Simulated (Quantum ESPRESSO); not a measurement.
# TiClO (Pmmn) in Quantum ESPRESSO: band structure with LDA

Aim: the band structure of TiClO with LDA.

All numbers are computed with Quantum ESPRESSO 7.5; they aren't measurements. Logs are shortened: lines on timing, memory, paths and dates and some standing lists are left out, and cuts for length are marked.

## 1. The crystal as given

Symmetry: Pmmn, No. 59, orthorhombic system. The conventional cell has a = 3.380 Å, b = 3.790 Å, c = 8.030 Å, α = 90.00°, β = 90.00°, γ = 90.00°. Ti (site symmetry mm2) is surrounded by 2 O at 1.95 Å. Cl (site symmetry mm2) is surrounded by 2 Ti at 2.32 Å. O (site symmetry mm2) is surrounded by 2 Ti at 1.95 Å.

## 2. Band structure, LDA

Contents of pw.in:

```
&CONTROL
  calculation = 'scf'
  prefix = 'pwscf'
  outdir = './tmp'
  pseudo_dir = './pseudo'
  tprnfor = .true.
  tstress = .true.
  disk_io = 'low'
/
&SYSTEM
  ibrav = 0
  nat = 6
  ntyp = 3
  ecutwfc = 45
  ecutrho = 360
  nbnd = 34
  occupations = 'smearing'
  smearing = 'fd'
  degauss = 0.00367493
/
&ELECTRONS
  conv_thr = 1.2d-09
  electron_maxstep = 120
  mixing_beta = 0.5
/
ATOMIC_SPECIES
Ti    47.8670 ti_lda_v1.4.uspp.F.UPF
Cl    35.4500 cl_lda_v1.4.uspp.F.UPF
O     15.9990 o_lda_v1.2.uspp.F.UPF
CELL_PARAMETERS bohr
   6.3872743012    0.0000000000    0.0000000000
   0.0000000000    7.1620620123    0.0000000000
   0.0000000000    0.0000000000   15.1745007807
ATOMIC_POSITIONS bohr
Ti     3.1936371506    0.0000000000   13.3232116855
Ti     0.0000000000    3.5810310062    1.8512890953
Cl     0.0000000000    0.0000000000   10.3186605309
Cl     3.1936371506    3.5810310062    4.8558402498
O      0.0000000000    0.0000000000    0.9863425507
O      3.1936371506    3.5810310062   14.1881582300
K_POINTS automatic
8 7 4 0 0 0
```

Contents of bands.in:

```
&CONTROL
  calculation = 'bands'
  prefix = 'pwscf'
  outdir = './tmp'
  pseudo_dir = './pseudo'
  disk_io = 'low'
  verbosity = 'high'
/
&SYSTEM
  ibrav = 0
  nat = 6
  ntyp = 3
  ecutwfc = 45
  ecutrho = 360
  nbnd = 34
  occupations = 'smearing'
  smearing = 'fd'
  degauss = 0.00367493
/
&ELECTRONS
  conv_thr = 1d-08
  electron_maxstep = 120
  mixing_beta = 0.5
  diago_full_acc = .true.
/
ATOMIC_SPECIES
Ti    47.8670 ti_lda_v1.4.uspp.F.UPF
Cl    35.4500 cl_lda_v1.4.uspp.F.UPF
O     15.9990 o_lda_v1.2.uspp.F.UPF
CELL_PARAMETERS bohr
   6.3872743012    0.0000000000    0.0000000000
   0.0000000000    7.1620620123    0.0000000000
   0.0000000000    0.0000000000   15.1745007807
ATOMIC_POSITIONS bohr
Ti     3.1936371506    0.0000000000   13.3232116855
Ti     0.0000000000    3.5810310062    1.8512890953
Cl     0.0000000000    0.0000000000   10.3186605309
Cl     3.1936371506    3.5810310062    4.8558402498
O      0.0000000000    0.0000000000    0.9863425507
O      3.1936371506    3.5810310062   14.1881582300
K_POINTS crystal
60
 0.0000000000  0.0000000000  0.0000000000 1
 0.1000000000  0.0000000000  0.0000000000 1
 0.2000000000  0.0000000000  0.0000000000 1
 0.3000000000  0.0000000000  0.0000000000 1
 0.4000000000  0.0000000000  0.0000000000 1
 0.5000000000  0.0000000000  0.0000000000 1
 0.5000000000  0.1000000000  0.0000000000 1
 0.5000000000  0.2000000000  0.0000000000 1
 0.5000000000  0.3000000000  0.0000000000 1
 0.5000000000  0.4000000000  0.0000000000 1
 0.5000000000  0.5000000000  0.0000000000 1
 0.4166666667  0.5000000000  0.0000000000 1
 0.3333333333  0.5000000000  0.0000000000 1
 0.2500000000  0.5000000000  0.0000000000 1
 0.1666666667  0.5000000000  0.0000000000 1
 0.0833333333  0.5000000000  0.0000000000 1
 0.0000000000  0.5000000000  0.0000000000 1
 0.0000000000  0.4000000000  0.0000000000 1
 0.0000000000  0.3000000000  0.0000000000 1
 0.0000000000  0.2000000000  0.0000000000 1
 0.0000000000  0.1000000000  0.0000000000 1
 0.0000000000  0.0000000000  0.0000000000 1
 0.0000000000  0.0000000000  0.2500000000 1
 0.0000000000  0.0000000000  0.5000000000 1
 0.0833333333  0.0000000000  0.5000000000 1
 0.1666666667  0.0000000000  0.5000000000 1
 0.2500000000  0.0000000000  0.5000000000 1
 0.3333333333  0.0000000000  0.5000000000 1
 0.4166666667  0.0000000000  0.5000000000 1
 0.5000000000  0.0000000000  0.5000000000 1
 0.5000000000  0.0833333333  0.5000000000 1
 0.5000000000  0.1666666667  0.5000000000 1
 0.5000000000  0.2500000000  0.5000000000 1
 0.5000000000  0.3333333333  0.5000000000 1
 0.5000000000  0.4166666667  0.5000000000 1
 0.5000000000  0.5000000000  0.5000000000 1
 0.4285714286  0.5000000000  0.5000000000 1
 0.3571428571  0.5000000000  0.5000000000 1
 0.2857142857  0.5000000000  0.5000000000 1
 0.2142857143  0.5000000000  0.5000000000 1
 0.1428571429  0.5000000000  0.5000000000 1
 0.0714285714  0.5000000000  0.5000000000 1
 0.0000000000  0.5000000000  0.5000000000 1
 0.0000000000  0.4166666667  0.5000000000 1
 0.0000000000  0.3333333333  0.5000000000 1
 0.0000000000  0.2500000000  0.5000000000 1
 0.0000000000  0.1666666667  0.5000000000 1
 0.0000000000  0.0833333333  0.5000000000 1
 0.0000000000  0.0000000000  0.5000000000 1
 0.0000000000  0.5000000000  0.0000000000 1
 0.0000000000  0.5000000000  0.1666666667 1
 0.0000000000  0.5000000000  0.3333333333 1
 0.0000000000  0.5000000000  0.5000000000 1
 0.5000000000  0.0000000000  0.5000000000 1
 0.5000000000  0.0000000000  0.2500000000 1
 0.5000000000  0.0000000000  0.0000000000 1
 0.5000000000  0.5000000000  0.0000000000 1
 0.5000000000  0.5000000000  0.1666666667 1
 0.5000000000  0.5000000000  0.3333333333 1
 0.5000000000  0.5000000000  0.5000000000 1
```

Potentials or basis: GBRV 1.5 LDA.

The run is started by

```
$ OMP_NUM_THREADS=1 mpirun -n 2 pw.x -nk 2 -in pw.in > pw.out
$ OMP_NUM_THREADS=1 mpirun -n 2 pw.x -nk 2 -in bands.in > bands.out
```

pw.out:

```text
This program is part of the open-source Quantum ESPRESSO suite
     for quantum simulation of materials; please cite
[... 13 lines left out ...]
     --------------------
     sticks:   dense  smooth     PW     G-vecs:    dense   smooth      PW
     Sum        1309     661    203                80023    28397    4681

     Using Slab Decomposition

     bravais-lattice index     =            0
     lattice parameter (alat)  =       6.3873  a.u.
     unit-cell volume          =     694.1735 (a.u.)^3
     number of atoms/cell      =            6
     number of atomic types    =            3
     number of electrons       =        50.00
     number of Kohn-Sham states=           34
     kinetic-energy cutoff     =      45.0000  Ry
     charge density cutoff     =     360.0000  Ry
     scf convergence threshold =      1.2E-09
     mixing beta               =       0.5000
     number of iterations used =            8  plain     mixing
     Exchange-correlation= SLA  PZ   NOGX NOGC
                           (   1   1   0   0   0   0   0)

     celldm(1)=   6.387274  celldm(2)=   0.000000  celldm(3)=   0.000000
     celldm(4)=   0.000000  celldm(5)=   0.000000  celldm(6)=   0.000000

     crystal axes: (cart. coord. in units of alat)
               a(1) = (   1.000000   0.000000   0.000000 )
               a(2) = (   0.000000   1.121302   0.000000 )
               a(3) = (   0.000000   0.000000   2.375740 )

     reciprocal axes: (cart. coord. in units 2 pi/alat)
               b(1) = (  1.000000  0.000000  0.000000 )
               b(2) = (  0.000000  0.891821  0.000000 )
               b(3) = (  0.000000  0.000000  0.420922 )

     PseudoPot. # 1 for Ti read from file:
     ti_lda_v1.4.uspp.F.UPF
     Pseudo is Ultrasoft + core correction, Zval = 12.0
     Generated by new atomic code, or converted to UPF format
     Using radial grid of  851 points,  6 beta functions with:
                l(1) =   0
                l(2) =   0
                l(3) =   1
                l(4) =   1
                l(5) =   2
                l(6) =   2
     Q(r) pseudized with  6 coefficients,  rinner =    1.000   1.000   1.000
                                                       1.000   1.000

     PseudoPot. # 2 for Cl read from file:
     cl_lda_v1.4.uspp.F.UPF
     Pseudo is Ultrasoft + core correction, Zval =  7.0
     Generated by new atomic code, or converted to UPF format
     Using radial grid of  909 points,  6 beta functions with:
                l(1) =   0
                l(2) =   0
                l(3) =   1
                l(4) =   1
                l(5) =   2
                l(6) =   2
     Q(r) pseudized with  8 coefficients,  rinner =    1.300   1.300   1.300
                                                       1.300   1.300

     PseudoPot. # 3 for O  read from file:
     o_lda_v1.2.uspp.F.UPF
     Pseudo is Ultrasoft + core correction, Zval =  6.0
     Generated by new atomic code, or converted to UPF format
     Using radial grid of  737 points,  5 beta functions with:
                l(1) =   0
                l(2) =   0
                l(3) =   1
                l(4) =   1
                l(5) =   2
     Q(r) pseudized with  8 coefficients,  rinner =    0.900   0.900   0.900
                                                       0.900   0.900

     atomic species   valence    mass     pseudopotential
     Ti               12.00    47.86700     Ti( 1.00)
     Cl                7.00    35.45000     Cl( 1.00)
     O                 6.00    15.99900     O ( 1.00)

      8 Sym. Ops., with inversion, found ( 4 have fractional translation)

   Cartesian axes

     site n.     atom                  positions (alat units)
         1        Ti     tau(   1) = (   0.5000000   0.0000000   2.0858994  )
         2        Ti     tau(   2) = (   0.0000000   0.5606509   0.2898402  )
         3        Cl     tau(   3) = (   0.0000000   0.0000000   1.6155030  )
         4        Cl     tau(   4) = (   0.5000000   0.5606509   0.7602367  )
         5        O      tau(   5) = (   0.0000000   0.0000000   0.1544231  )
         6        O      tau(   6) = (   0.5000000   0.5606509   2.2213166  )

     number of k points=    60  Fermi-Dirac smearing, width (Ry)=  0.0037
                       cart. coord. in units 2pi/alat
        k(    1) = (   0.0000000   0.0000000   0.0000000), wk =   0.0089286
        k(    2) = (   0.0000000   0.0000000   0.1052304), wk =   0.0178571
        k(    3) = (   0.0000000   0.0000000  -0.2104608), wk =   0.0089286
        k(    4) = (   0.0000000   0.1274029   0.0000000), wk =   0.0178571
        k(    5) = (   0.0000000   0.1274029   0.1052304), wk =   0.0357143
        k(    6) = (   0.0000000   0.1274029  -0.2104608), wk =   0.0178571
[... 52 lines left out ...]
        k(   59) = (  -0.5000000   0.3822088   0.1052304), wk =   0.0357143
        k(   60) = (  -0.5000000   0.3822088  -0.2104608), wk =   0.0178571

     Dense  grid:    80023 G-vectors     FFT dimensions: (  40,  48,  96)

     Smooth grid:    28397 G-vectors     FFT dimensions: (  30,  32,  72)

     Check: negative core charge=   -0.000008

     Initial potential from superposition of free atoms

     starting charge      47.9999, renormalised to      50.0000

     negative rho (up, down):  3.183E-02 0.000E+00
     Starting wfcs are   36 randomized atomic wfcs

     Self-consistent Calculation

     iteration #  1     ecut=    45.00 Ry     beta= 0.50
     Davidson diagonalization with overlap
     ethr =  1.00E-02,  avg # of iterations =  2.0

     negative rho (up, down):  2.968E-02 0.000E+00
[... 85 lines left out ...]
     iteration # 11     ecut=    45.00 Ry     beta= 0.50
     Davidson diagonalization with overlap
     ethr =  1.62E-11,  avg # of iterations =  3.1

     negative rho (up, down):  2.890E-02 0.000E+00

     End of self-consistent calculation

          k = 0.0000 0.0000 0.0000 (  3555 PWs)   bands (ev):

   -49.9516 -49.9198 -26.7401 -26.6401 -26.5356 -26.4540 -26.4000 -26.3837
   -12.2887 -11.4777  -9.1177  -9.0251   1.0877   1.0973   1.1053   1.7333
     2.4936   2.6210   3.0482   3.3293   3.4644   3.5920   3.7642   4.1233
     7.3479   7.5199   7.8011   8.3765   9.1715   9.3257   9.9701  10.0120
    10.1115  10.1193
[... 387 lines left out ...]
   -49.9278 -49.9278 -26.6817 -26.6817 -26.5756 -26.5756 -26.4069 -26.4069
   -11.7655 -11.7655  -8.7870  -8.7870   0.9229   0.9229   1.2455   1.2455
     2.0957   2.0957   2.6282   2.6282   3.4146   3.4146   3.7327   3.7327
     7.9914   7.9914   8.5846   8.5846   8.6574   8.6574   9.9362   9.9362
    10.5262  10.5262

          k =-0.5000 0.0000-0.2105 (  3536 PWs)   bands (ev):

   -49.9278 -49.9278 -26.6817 -26.6817 -26.5756 -26.5756 -26.4069 -26.4069
   -11.7655 -11.7655  -8.7869  -8.7869   0.8867   0.8867   1.2891   1.2891
     2.0954   2.0954   2.6491   2.6491   3.3795   3.3795   3.7332   3.7332
     7.9975   7.9975   8.5882   8.5882   8.6497   8.6497   9.8887   9.8887
    10.6092  10.6092
[... 11 lines left out ...]
   -49.9274 -49.9274 -26.7099 -26.7099 -26.5597 -26.5597 -26.4106 -26.4106
   -11.6586 -11.6586  -8.7659  -8.7659   0.8831   0.8831   1.2572   1.2572
     1.6773   1.6773   2.6611   2.6611   3.3872   3.3872   3.7907   3.7907
     8.0207   8.0207   8.4259   8.4259   8.6355   8.6355   9.9838   9.9838
    10.7347  10.7347

          k =-0.5000 0.1274-0.2105 (  3564 PWs)   bands (ev):

   -49.9274 -49.9274 -26.7099 -26.7099 -26.5597 -26.5597 -26.4106 -26.4106
   -11.6586 -11.6586  -8.7658  -8.7658   0.8555   0.8555   1.3007   1.3007
     1.6731   1.6731   2.6539   2.6539   3.3673   3.3673   3.8038   3.8038
     8.0351   8.0351   8.4056   8.4056   8.6372   8.6372   9.9366   9.9366
    10.8162  10.8162
[... 11 lines left out ...]
   -49.9265 -49.9265 -26.7623 -26.7623 -26.5326 -26.5326 -26.4211 -26.4211
   -11.4106 -11.4106  -8.7175  -8.7175   0.4927   0.4927   1.3288   1.3288
     1.4782   1.4782   2.6619   2.6619   2.9651   2.9651   3.6840   3.6840
     8.0579   8.0579   8.5891   8.5891   8.6857   8.6857  10.0354  10.0354
    10.9399  10.9399

          k =-0.5000 0.2548-0.2105 (  3552 PWs)   bands (ev):

   -49.9265 -49.9265 -26.7623 -26.7623 -26.5326 -26.5326 -26.4211 -26.4211
   -11.4106 -11.4106  -8.7174  -8.7174   0.4969   0.4969   1.3322   1.3322
     1.4755   1.4755   2.6435   2.6435   2.9466   2.9466   3.7216   3.7216
     8.0583   8.0583   8.5757   8.5757   8.6809   8.6809   9.9949   9.9949
    11.0013  11.0013
[... 11 lines left out ...]
   -49.9257 -49.9257 -26.7999 -26.7999 -26.5115 -26.5115 -26.4330 -26.4330
   -11.2027 -11.2027  -8.6778  -8.6778   0.0774   0.0774   1.4463   1.4463
     1.7015   1.7015   2.3346   2.3346   2.7120   2.7120   3.4042   3.4042
     8.1631   8.1631   8.6425   8.6425   9.0324   9.0324  10.1071  10.1071
    10.9731  10.9731

          k =-0.5000 0.3822-0.2105 (  3548 PWs)   bands (ev):

   -49.9257 -49.9257 -26.7999 -26.7999 -26.5115 -26.5115 -26.4330 -26.4330
   -11.2027 -11.2027  -8.6777  -8.6777   0.0866   0.0866   1.4608   1.4608
     1.6633   1.6633   2.3324   2.3324   2.6881   2.6881   3.4537   3.4537
     8.1517   8.1517   8.6424   8.6424   9.0129   9.0129  10.0961  10.0961
    10.9812  10.9812

     the Fermi energy is     7.9208 ev

!    total energy              =    -370.35087034 Ry
     estimated scf accuracy    <          1.1E-09 Ry
     smearing contrib. (-TS)   =      -0.00392668 Ry
     internal energy E=F+TS    =    -370.34694365 Ry

     The total energy is F=E-TS. E is the sum of the following terms:
     one-electron contribution =    -303.80472002 Ry
     hartree contribution      =     168.88176803 Ry
     xc contribution           =     -68.94173028 Ry
     ewald contribution        =    -166.48226138 Ry

     convergence has been achieved in  11 iterations

     negative rho (up, down):  2.890E-02 0.000E+00

     Forces acting on atoms (cartesian axes, Ry/au):

     atom    1 type  1   force =     0.00000000    0.00000000    0.07417308
     atom    2 type  1   force =     0.00000000    0.00000000   -0.07417308
     atom    3 type  2   force =     0.00000000    0.00000000   -0.03205769
     atom    4 type  2   force =     0.00000000    0.00000000    0.03205769
     atom    5 type  3   force =     0.00000000    0.00000000   -0.01381428
     atom    6 type  3   force =     0.00000000    0.00000000    0.01381428

     Total force =     0.115933     Total SCF correction =     0.000048

     Computing stress (Cartesian axis) and pressure

     negative rho (up, down):  2.890E-02 0.000E+00
          total   stress  (Ry/bohr**3)                   (kbar)     P=      -51.42
  -0.00055339   0.00000000   0.00000000          -81.41        0.00        0.00
   0.00000000  -0.00043417   0.00000000            0.00      -63.87        0.00
   0.00000000   0.00000000  -0.00006112            0.00        0.00       -8.99

=------------------------------------------------------------------------------=
   JOB DONE.
=------------------------------------------------------------------------------=
```

It took 2 min on 2 MPI ranks of Arm Neoverse V2, shared host; peak memory 0.52 GiB.

Results:

| Item | Value |
| --- | --- |
| Free energy | -5038.8803 eV |
| Pressure | -5.1 GPa |
| Largest force | 1.907 eV/Å |
| Band gap on the k mesh | none (metal or under the smearing width) |

Forces on the atoms (eV/Å):
```
Ti   0.000  0.000  1.907
Ti   0.000  0.000 -1.907
Cl   0.000  0.000 -0.824
Cl   0.000  0.000  0.824
O    0.000  0.000 -0.355
O    0.000  0.000  0.355
```

Stress tensor (GPa, compression positive):
```
-8.14  0.00  0.00
 0.00 -6.39  0.00
 0.00  0.00 -0.90
```

Levels at the corners of the path, in eV from the Fermi level:
```tsv
point	band 22	band 23	band 24	band 25	band 26	band 27	band 28	band 29
Γ	-4.33	-4.16	-3.80	-0.57	-0.40	-0.12	0.46	1.25
X	-4.47	-4.19	-4.19	0.06	0.06	0.66	0.66	0.74
S	-5.19	-4.62	-4.62	0.28	0.28	0.72	0.72	1.20
Y	-4.67	-4.44	-4.44	-0.49	-0.49	0.98	0.98	1.05
Γ	-4.33	-4.16	-3.80	-0.57	-0.40	-0.12	0.46	1.25
Z	-4.37	-4.37	-3.84	-0.55	-0.40	-0.14	0.46	1.20
U	-4.54	-4.19	-4.19	0.08	0.08	0.67	0.67	0.73
R	-5.24	-4.51	-4.51	0.25	0.25	0.72	0.72	1.15
T	-4.66	-4.00	-4.00	-0.49	-0.49	0.97	0.97	1.00
Z	-4.37	-4.37	-3.84	-0.55	-0.40	-0.14	0.46	1.20
Y	-4.67	-4.44	-4.44	-0.49	-0.49	0.98	0.98	1.05
T	-4.66	-4.00	-4.00	-0.49	-0.49	0.97	0.97	1.00
U	-4.54	-4.19	-4.19	0.08	0.08	0.67	0.67	0.73
X	-4.47	-4.19	-4.19	0.06	0.06	0.66	0.66	0.74
S	-5.19	-4.62	-4.62	0.28	0.28	0.72	0.72	1.20
R	-5.24	-4.51	-4.51	0.25	0.25	0.72	0.72	1.15
```

Caveat: the cell's inner coordinates are idealised or old, which leaves forces on the atoms; semilocal functionals often make such compounds metallic where correlation or magnetic order opens a gap, which also shifts bond lengths.

## 3. Against experiment

Step 2. The gap isn't set beside the deposited one, since this odd mesh misses points on the zone boundary.
